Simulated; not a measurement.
Rh: an alloy series on one sublattice

Rh, P6_3/mmc, a = 2.687 Å, c = 4.336 Å. This isn't the element's structure at ambient conditions. The program: PBEsol, PAW, 420 eV, Γ-centred 8×12×12 mesh on 6 atoms, Gaussian smearing 0.10 eV; no spin polarisation. Ir replaces Rh on a share x of its sites in ordered cells of 6 atoms, relaxed within their symmetry; both ends keep this structure, and each row is the lowest of the orders tried at that x (1 to 2). The mixing energy is per mixed site over the two ends. Neither end has its usual structure, and against the stable forms the mixing energies would lie higher.

| x | mixing energy (meV/site) | V (Å³/atom) |
| --- | --- | --- |
| 0.000 | 0.0 | 13.555 |
| 0.167 | -17.6 | 13.634 |
| 0.333 | ? | ? |
| 0.500 | -31.9 | 13.815 |
| 0.833 | -17.6 | 14.008 |
| 1.000 | 0.0 | 14.115 |

Task: Fit the regular-solution form ΔH = Ω x(1 − x), and V = the straight line between the end volumes + b x(1 − x), to the other rows and predict the missing row.

Result: With w = x(1 − x): x = 0.167, w = 0.1391, ΔH/w = -127, excess volume -0.015; x = 0.500, w = 0.2500, ΔH/w = -128, excess volume -0.020; x = 0.833, w = 0.1391, ΔH/w = -127, excess volume -0.013. Least squares through zero (Σ w·y / Σ w²) gives Ω = -127.2 meV and b = -0.08789 Å³. The orders tried at one x differ by up to 4 meV/site, and taking the lowest tends to put Ω under a random alloy's. At x = 0.333, w = 0.2221: ΔH = -28.3 meV/site and V = 13.722 Å³/atom (computed 13.720). The run gave -28.9 meV/site, so the fit is 0.6 meV/site too high, a small miss on the scale of the series.

Spin–orbit coupling is left out, which can shift energies with elements as heavy as these.

Cost: 7 runs of about 19 core-minutes in all, on Intel Xeon Platinum 8375C (Ice Lake) (shared hosts).